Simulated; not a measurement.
Runs of the program on GeSe. Symmetry: Fm-3m, No. 225, cubic system. The conventional cell has a = 5.617 Å, b = 5.617 Å, c = 5.617 Å, α = 90.00°, β = 90.00°, γ = 90.00°. Se (site symmetry m-3m) is surrounded by 6 Ge at 2.81 Å. Ge (site symmetry m-3m) has 6 Se at 2.81 Å as nearest neighbours. Measurements of this composition are mostly on another form, of space group No. 62.

```tsv
task	level	cell	smearing	gap on the mesh (eV)	pressure (GPa)	relaxed volume (Å³/atom)
relaxation of cell and atoms	PBEsol+D4	relaxed	fermi-dirac 0.05 eV	(a)	0.0	21.00
relaxation of cell and atoms	PBE+D4	relaxed	fermi-dirac 0.05 eV	0.19	0.0	21.79
single point	PBE	as given	gaussian 0.013 eV	0.14	1.4	-
single point	PBE	as given	gaussian 0.026 eV	0.14	1.4	-
relaxation of cell and atoms	PBE+D3(BJ)	relaxed	fermi-dirac 0.05 eV	0.19	0.0	21.78
```

Alike in all rows: potentials or basis built-in PAW; no spin polarisation; k mesh 8 × 8 × 8; cutoff (eV) 420.

Task: Fill in the values left out.

Result: (a) 0.38.

Caveats: the plane-wave basis is chosen anew once the cell has moved, so the energies of steps on either side of that aren't comparable (some runs); the PAW data sets come from PBE, with cores solved anew for the run's functional, which leaves a small shift of forces and pressure (some runs).

A k mesh can miss the band edges, and the runs leave out spin-orbit coupling on Ge, Se.

Wall time of the runs with 2 atoms in the input: PBE single point (2 runs), 0.92 to 1.1 s each; PBE+D3(BJ) cell relaxation, 3.7 s; PBE+D4 cell relaxation, 3.9 s; PBEsol+D4 cell relaxation, 5.2 s. They ran on 2 threads of Arm Neoverse V2. The times give a sense of scale, and aren't a controlled comparison. The hosts were shared, so the times are rough. The program was a development build.
